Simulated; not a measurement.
The system is CaHg2.

```
Hg Ca
1.0
     5.40581    0.00000    0.00000
    -2.70290    4.68157    0.00000
     0.00000    0.00000    3.58987
Hg Ca
2 1
Direct
  0.33333 0.66667 0.05317
  0.66667 0.33333 0.94683
  0.00000 0.00000 0.00000
```

The cell comes from a database or a generator and needn't be the stable form of this composition.

- Program: an electronic-structure code
- Task: single point
- Functional: PBE
- Potentials or basis: built-in PAW
- Cutoff: 420 eV (not typed: the program's choice for these potentials)
- k mesh: 6 × 6 × 8
- Occupations: fermi-dirac, width 0.05 eV
- Spin: no spin polarisation

On this cell: pressure 0.2 GPa; largest force 0.047 eV/Å; band gap on the k mesh none (metal or under the smearing width).

The same run follows on a disturbed copy (atoms moved at random, drawn with an rms of 0.05 Å):

```
Hg Ca
1.0
     5.40581    0.00000    0.00000
    -2.70290    4.68157    0.00000
     0.00000    0.00000    3.58987
Hg Ca
2 1
Direct
  0.33044 0.66712 0.05361
  0.66686 0.33645 0.95317
  0.99402 0.99539 0.99297
```

What does the disturbed cell give?

The energy (extrapolated to zero smearing) moves by +0.8 meV/atom; pressure 0.2 GPa; largest force 0.126 eV/Å; band gap on the k mesh none (metal or under the smearing width).

Forces in eV/Å, atoms in the order of the input:
```
Hg   0.007 -0.028  0.062
Hg  -0.035 -0.089 -0.026
Ca   0.028  0.117 -0.037
```

Stress tensor (GPa, compression positive):
```
 0.37 -0.04  0.01
-0.04  0.50  0.01
 0.01  0.01 -0.20
```

Of two timed runs behind this (PBE single point; inputs of 3 atoms), the shorter needed 1.8 s of wall time and the longer 9.7 s, on 2 threads of Intel Xeon 6975P-C (Granite Rapids). Launch command: `dft run input.yaml --threads 2 --pin off --max-ram 5120MiB --backend cpu --events-out ev --progress --plain --runs-dir out`. The hosts were shared, and the program was a development build.
